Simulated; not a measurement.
The system is NiPt.

```
Pt Ni
1.0
     2.70994    0.00000    0.00000
     0.00000    2.70994    0.00000
     0.00000    0.00000    3.57832
Pt Ni
1 1
Direct
  0.00000 0.00000 0.00000
  0.50000 0.50000 0.50000
```

The cell comes from a database or a generator and needn't be the stable form of this composition.

Base run:

```yaml
Program: an electronic-structure code
Functional: PBEsol
Potentials_or_basis: built-in PAW
Cutoff: "420 eV (not typed: the program's choice for these potentials)"
k_mesh: 8 × 8 × 6
Occupations: fermi-dirac, width 0.05 eV
Spin: collinear spin, ferromagnetic start
Starting_moments: "[0.0, 1.0] μB"
Fixed_moment: 1 μB
```

Its results: pressure -5.7 GPa; site moments Pt +0.32; Ni +0.71 μB.

Question: The run is repeated on the same cell with these changes: fixed moment from 1 μB to 1.2 μB; moments at the start from [0.0, 1.0] to [0.0, 1.2]. What comes out?

Answer: Pressure -5.1 GPa; site moments Pt +0.39; Ni +0.84 μB.

Caveats: the total moment is fixed, so each spin has its own Fermi level; the PAW data sets come from PBE, with cores solved anew for the run's functional, which leaves a small shift of forces and pressure; the thresholds are loose for stress.

Of two timed runs behind this (PBEsol single point; inputs of 2 atoms), the shorter took 3 s of wall time and the longer 3.7 s, on 2 threads of Arm Neoverse V1. Launch command: `dft run input.yaml --threads 2 --pin off --max-ram 5632MiB --backend cpu --events-out ev --progress --plain --runs-dir out`. The hosts were shared with other jobs. The program was a development build.
